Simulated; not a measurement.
Crystal: CrSBr.

```
Br Cr S
1.0
     3.54046    0.00000    0.00000
     0.00000    4.75547    0.00000
     0.00000    0.00000    8.39404
Br Cr S
2 2 2
Direct
  0.50000 0.50000 0.33404
  0.00000 0.00000 0.66596
  0.00000 0.50000 0.12126
  0.50000 0.00000 0.87874
  0.00000 0.00000 0.07050
  0.50000 0.50000 0.92950
```

The cell is a database's computed one.

Program: an electronic-structure code. Alike in all runs: potentials or basis all-electron LAPW, scalar-relativistic; spin collinear, ferromagnetic start; cell as given; k mesh 8 × 6 × 3; smearing fermi-dirac 0.05 eV.

Order these runs on this cell by their pressure, lowest first.
A. level LDA; cutoff (eV) 258; basis error allowed 0.002 eV/atom
B. level r2SCAN; cutoff (eV) 258; basis error allowed 0.002 eV/atom
C. level PBEsol; cutoff (eV) 280; basis error allowed 0.001 eV/atom

A (-5.3 GPa), C (-2.9 GPa), B (-0.1 GPa).

Caveats: only a ferromagnetic start was run, and an antiferromagnetic order may lie lower in energy.

Not every run made on this cell is shown here.

Wall times with 6 atoms in the input: PBEsol single point, 75 s; LDA band structure, 96 s; r2SCAN band structure, 1.8 min. They ran on 4 threads of Arm Neoverse V1. Each time covers all that its run computed. The hosts were shared with other jobs. The program was a development build.
